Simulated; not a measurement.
# Computed properties of ScRu

```xyz
2
Lattice="3.1985 0.0000 0.0000 0.0000 3.1985 0.0000 0.0000 0.0000 3.1985" Properties=species:S:1:pos:R:3 pbc="T T T"
Sc    1.5993    1.5993    1.5993
Ru    0.0000    0.0000    0.0000
```

Atom numbers follow the list: Sc1, Ru2.

The conventional cell has a = 3.199 Å, b = 3.199 Å, c = 3.199 Å, α = 90.00°, β = 90.00°, γ = 90.00°. Sc (atom 1) is surrounded by 8 Ru at 2.77 Å. Ru (atom 2) has 8 Sc at 2.77 Å as nearest neighbours.

Structure from Materials Project entry mp-30867 (possibly hypothetical), not relaxed further.

Spin polarisation is left out, and whether a magnetic state lies lower isn't shown here.

Methods: DFT, LDA, all-electron LAPW, scalar-relativistic; DFT, LDA, PAW with the program's default frozen-core files, scalar-relativistic.

For LAPW: a Γ-centred 10×10×10 k mesh, Fermi–Dirac smearing of 0.08 eV, basis error target 0.5 meV/atom, no spin polarisation. PAW takes a cutoff of 420 eV at this cell (files made with PBE, cores remade for this functional). The runs share mesh, smearing and spin set-up. Values come from LAPW unless marked.

```yaml
Pressure_at_this_cell: -8.91 GPa
Band_gap: "none: with an odd electron count and no spin polarisation the bands can't all be full, a metal in this set-up (spin order or a larger cell could open a gap)"
Density_of_states_at_the_Fermi_level_0.2_eV_bin: 1.95 states/eV per cell
Löwdin_charges_with_0.12_e_of_the_cell_spilling_out_of_the_atomic_basis_so_their_sizes_and_signs_hang_on_that_basis: Sc1 0.41, Ru2 -0.29 e
Bader_charges_from_the_PAW_run: Sc1 +1.31, Ru2 -1.31 e
Volume_per_atom: 16.36 Å³
```

Of two timed runs behind this (inputs of 2 atoms), the shorter took 11 s of wall time and the longer 20 s, on one thread (processor not recorded). The program was a development build.
